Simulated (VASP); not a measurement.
## Nb4N3 in VASP: convergence with ENCUT

Crystal: Nb4N3.

```
Nb N
1.0
    -2.21461    2.21461    4.35590
     2.21461   -2.21461    4.35590
     2.21461    2.21461   -4.35590
Nb N
4 3
Direct
  0.50422 0.00872 0.50602
  0.25272 0.25190 0.99957
  0.74106 0.74859 0.99752
  0.00275 0.50201 0.50561
  0.99775 0.99771 0.99864
  0.75236 0.24842 0.49881
  0.25324 0.75407 0.50572
```

The cell comes from a database or a generator and needn't be the stable form of this composition.

The cell isn't the ideal one: atoms moved at random, drawn with an rms of 0.02 Å.

| Quantity | Value |
| --- | --- |
| Program | VASP 6.6.1 |
| Task | single point |
| Functional | PBE |
| Potentials or basis | VASP PAW PBE potentials, release 64 (Nb_sv, N) |
| Cutoff | 200 eV |
| k mesh | 7 × 7 × 7 |
| Occupations | gaussian, width 0.02 eV |
| Spin | no spin polarisation |

These are the settings of the first run; the series varies ENCUT, with any setting tied to it.

Hardware: 1 thread of AMD EPYC 9R45 96-Core Processor (Zen 5) (shared host).

```tsv
ENCUT	energy less the tightest run, at zero smearing (meV/atom)	largest force (eV/Å)	SCF cycles	CPU time (s)	peak memory (GiB)
200 eV	-166.66	1.099	23	320	0.2
250 eV	12.62	0.358	30	450	0.24
300 eV	0.00	0.458	31	580	0.28
350 eV	timed out after 920 s	-	-	-	-
400 eV	timed out after 940 s	-	-	-	-
450 eV	timed out after 930 s	-	-	-	-
500 eV	timed out after 940 s	-	-	-	-
600 eV	timed out after 960 s	-	-	-	-
```

Not settled before the last step: the energy (to 1 meV/atom), the largest force (to 0.005 eV/Å). The tightest run that finished is the yardstick and may itself not be fully converged.

Caveat, for the tightest run too: the cutoff lies under the usual one of these potentials, so the numbers hold a large basis-set error.
